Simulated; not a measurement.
# ZrB: the effect of functional

ZrB:

```
CELL_PARAMETERS angstrom
0.00000 2.34040 2.34040
2.34040 0.00000 2.34040
2.34040 2.34040 0.00000
ATOMIC_POSITIONS crystal
Zr 0.00000 0.00000 0.00000
B 0.50000 0.50000 0.50000
```

The cell isn't the ideal one: volume scaled by 1.02.

Alike in all runs:

| Item | Value |
| --- | --- |
| Program | unnamed code |
| Task | single point |
| Potentials or basis | all-electron LAPW, scalar-relativistic |
| Cutoff | 242 eV (chosen from the basis error) |
| Basis error allowed | 0.001 eV/atom |
| k mesh | 10 × 10 × 10 |
| Occupations | fermi-dirac, width 0.05 eV |
| Spin | no spin polarisation |

**Question.** One run gave: pressure 20.0 GPa. Which functional did it use?
A. LDA
B. r2SCAN
C. PBEsol

**Answer.** A.

```tsv
functional	pressure (GPa)
LDA	20.0
PBEsol	24.0
r2SCAN	30.9
```

Cost: 3 timed runs behind this (inputs of 2 atoms) needed 4.8 to 6.4 s of wall time each, on one thread of Intel Xeon Platinum 8488C (Sapphire Rapids). The hosts were shared, and the program was a development build.
